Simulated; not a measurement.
ZnO: random displacements

Theory: DFT r2SCAN, scalar-relativistic, plane waves, PAW. Settings: plane waves to 500 eV, k-mesh 12×12×6 (Γ-centred), Gaussian smearing 0.05 eV. No spin polarisation. Energies are free energies at this smearing, counted from the undisturbed cell; pressure is positive in compression.

The undisturbed cell (as given, not relaxed at this level):

```xyz
4
Lattice="3.2494 0.0000 0.0000 -1.6247 2.8141 0.0000 0.0000 0.0000 5.2038" Properties=species:S:1:pos:R:3 pbc="T T T"
Zn    0.0000    1.8760    0.0000
Zn    1.6247    0.9380    2.6019
O     0.0000    1.8760    1.9884
O     1.6247    0.9380    4.5903
```

The atoms are displaced (Å, in the unstrained cell):

```
atom ux uy uz
 Zn1   0.024  -0.352  -0.346
 Zn2  -0.324   0.144  -0.249
  O3   0.168   0.298   0.079
  O4   0.132  -0.091   0.516
```

Strain (Voigt, engineering shear): (-0.0053, 0.0144, 0.0916, 0.0074, -0.1141, 0.0241).

Question: What are the energy change, the stress and the forces?

Answer: ΔE = 688.6 meV/atom; stress (xx, yy, zz, yz, xz, xy; compression positive) (31.08, 15.09, -1.54, -7.71, 3.90, -17.36) GPa; gap on the mesh 1.48 eV.
```
atom Fx (eV/Å) Fy Fz
 Zn1       1.89   1.97   0.37
 Zn2       6.11  -5.98   0.34
  O3      -5.94   5.62   0.07
  O4      -2.06  -1.60  -0.77
```

Cost: 1 run of about 2.1 core-minutes, on AMD EPYC 7R43 (Zen 3) (shared hosts).